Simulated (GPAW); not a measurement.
Crystal: MnAu.

```
Au Mn
1.0
     6.41552    0.00000    0.00000
     0.00000    3.20776    0.00000
     0.00000    0.00000    3.20776
Au Mn
2 2
Direct
  0.00000 0.00000 0.00000
  0.50000 0.00000 0.00000
  0.25000 0.50000 0.50000
  0.75000 0.50000 0.50000
```

The cell comes from a database or a generator and needn't be the stable form of this composition.

Base run:

* Program: GPAW 26.7.0
* Functional: PBEsol
* Potentials or basis: PAW data sets generated in the run's folder for this functional
* Cutoff: 600 eV
* Basis: pw
* k mesh: 4 × 8 × 8
* Occupations: fermi-dirac, width 0.05 eV
* Spin: collinear spin, antiferromagnetic start
* Starting moments: [0.0, 0.0, 5.5, -5.5] μB

Its results: band gap on the k mesh none (metal or under the smearing width); pressure -5.7 GPa.

The run is repeated on the same cell with these changes: spin from collinear spin, antiferromagnetic start to no spin polarisation. What comes out?

Band gap on the k mesh none (metal or under the smearing width); pressure -23.4 GPa.

Caveats: with these Cu and Au data sets, volumes or pressures lay over 1.5 % or 2 GPa off other programs in two to four cells of ten.

Cost: of two timed runs behind this (PBEsol single point; inputs of 4 atoms), the shorter took 59 s of wall time and the longer 2 min, on one thread of Intel Xeon 6975P-C (Granite Rapids). The hosts were shared with other jobs, which can slow a run.
